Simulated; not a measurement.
## KFeF₃ (Pm-3m)

Computed with an electronic-structure code (plane waves, PAW): PBEsol+U, U_eff = 4.0 eV (Dudarev form) on Fe d, fully localised double counting, collinear spin, scalar-relativistic, 420 eV, PAW set soft_2 (made for PBE), 5×5×5 mesh, Gaussian smearing of 0.05 eV.

```xyz
5
Lattice="4.1198 0.0000 0.0000 0.0000 4.1198 0.0000 0.0000 0.0000 4.1198" Properties=species:S:1:pos:R:3 pbc="T T T"
K     2.0599    2.0599    2.0599
Fe    0.0000    0.0000    0.0000
F     2.0599    0.0000    0.0000
F     0.0000    2.0599    0.0000
F     0.0000    0.0000    2.0599
```

The structure is that of a cell as deposited in COD, unrelaxed.

Cell and atoms stay fixed. Atoms count from 1 in the text and from 0 in parts of the program's output.

Two runs on this cell converged from different starts. The ends of their outputs, energies left out (λ are the eigenvalues of a shell's occupation matrix):

Run A:

```
Magnetization: 4.0000 μB (25.0000 up, 21.0000 down)
Absolute magnetization: 4.0209 μB (∫|ρ↑−ρ↓|, with the PAW one-centre terms)
Per-site moments (μB) at R_I (Å): [(-0.00181, 1.20167), (3.45109, 0.84971), (0.07412, 0.84971), (0.07412, 0.84971), (0.07412, 0.84971)]
Entropy (-TS):   -0.004415 eV (-0.883 meV/atom)
Fermi energy:    8.310994 eV
--- Forces (eV/Å), atoms counted from 1 ---
  atom   1  K      0.00000000     0.00000000     0.00000000
  atom   2  Fe     0.00000000     0.00000000     0.00000000
  atom   3  F      0.00000000     0.00000000     0.00000000
  atom   4  F      0.00000000     0.00000000     0.00000000
  atom   5  F      0.00000000     0.00000000     0.00000000
--- Stress (GPa, compression-positive) ---
       -1.120933       0.000000       0.000000
        0.000000      -1.120933       0.000000
        0.000000       0.000000      -1.120933
  P = ⅓ Tr σ = -1.1209 GPa (-11.209 kbar)
--- Löwdin populations: 5 sites ---
  site symbol       q [e]    m [muB]
     0      K      8.1866     0.0011
     1     Fe     14.6580     3.7119
     2      F      7.6607     0.0945
     3      F      7.6607     0.0945
     4      F      7.6607     0.0945
--- Occupation matrices: 1 shell (run DFT+U table (all-electron-ortho-atomic); ε = 8.13e-4) ---
  Fe1 d_3D up     Tr n = 4.9894  λ = 0.996 0.996 0.999 0.999 0.999
  Fe1 d_3D dn     Tr n = 1.2619  λ = 0.080 0.080 0.367 0.367 0.367
```

Run B:

```
Magnetization: 4.0000 μB (25.0000 up, 21.0000 down)
Absolute magnetization: 4.0090 μB (∫|ρ↑−ρ↓|, with the PAW one-centre terms)
Per-site moments (μB) at R_I (Å): [(-0.00032, 1.20167), (3.45469, 0.84971), (0.05917, 0.84971), (0.04976, 0.84971), (0.05917, 0.84971)]
Fermi energy:    7.704273 eV
--- Forces (eV/Å), atoms counted from 1 ---
  atom   1  K      0.00000000     0.00000000     0.00000000
  atom   2  Fe     0.00000000     0.00000000     0.00000000
  atom   3  F      0.00000000     0.00000000     0.00000000
  atom   4  F      0.00000000     0.00000000     0.00000000
  atom   5  F      0.00000000     0.00000000     0.00000000
--- Stress (GPa, compression-positive) ---
       -0.106626       0.000000      -1.123417
        0.000000       1.667103       0.000000
       -1.123417       0.000000      -0.106626
  P = ⅓ Tr σ = 0.4846 GPa (4.846 kbar)
--- Löwdin populations: 5 sites ---
  site symbol       q [e]    m [muB]
     0      K      8.1889     0.0018
     1     Fe     14.6146     3.7592
     2      F      7.6736     0.0787
     3      F      7.6769     0.0687
     4      F      7.6736     0.0787
--- Occupation matrices: 1 shell (run DFT+U table (all-electron-ortho-atomic); ε = 9.44e-5) ---
  Fe1 d_3D up     Tr n = 4.9888  λ = 0.996 0.996 0.999 0.999 0.999
  Fe1 d_3D dn     Tr n = 1.2204  λ = 0.031 0.032 0.079 0.084 0.994
```

**Question.** Which run lies higher in energy, by how much, and why?

**Answer.** Run A, by 213.5 meV/atom. Run A has no gap on the mesh (a metal), yet a whole-number cell moment of 4 μB, as a half-metal would have; run B has 6 d electrons in filled orbitals, 4 of them unpaired, the high-spin filling, a gap of 2.65 eV and a whole-number cell moment of 4 μB, as a collinear insulator must have. Run A kept 48 symmetry operations, run B 8. Run A spreads its shell electrons over partly filled bands where run B fills whole orbitals. With J = 0 the Hubbard energy is (U/2) Σ λ(1 − λ), a penalty on fractional natural occupations. The sums Σ λ(1 − λ) over the cell's shells are 0.23 for run B and 0.86 for run A, which at U/2 = 2.00 eV give 0.45 and 1.71 eV per cell. Of the difference of 1.07 eV per cell, the Hubbard term gives 1.26 eV and all other terms -0.19 eV, so the Hubbard term alone decides the order: the other terms favour run A. The other terms are taken on each state's own density, so they aren't the result of a run without U.

With one Fe ion in the cell, Fe moments can't oppose each other.

Run A started from: ferromagnetic start, free, symmetry kept, no search, moments Fe2 4.00 μB. Run B started from: ferromagnetic start, free, default search, moments Fe2 4.00 μB. At this level the cell was started in 11 ways. Run B holds the lowest state found for this cell, which doesn't make it the ground state. For metallic states the mesh is coarse, so energy differences carry some meV/atom. U is one value of a scan, not fitted to this compound, so the states needn't resemble the real material's. A gap on the mesh alone may shrink between mesh points.

Time and hardware: 11 timed runs behind this (inputs of 5 atoms) took 2.3 to 57 s of wall time each (median 5.6 s), on 4 threads of Arm Neoverse N1. Launch command: `dft run input.yaml --threads 4 --pin off --max-ram 6144MiB --backend cpu --events-out ev --progress --plain --runs-dir out`. The hosts were shared, and the program was a development build.
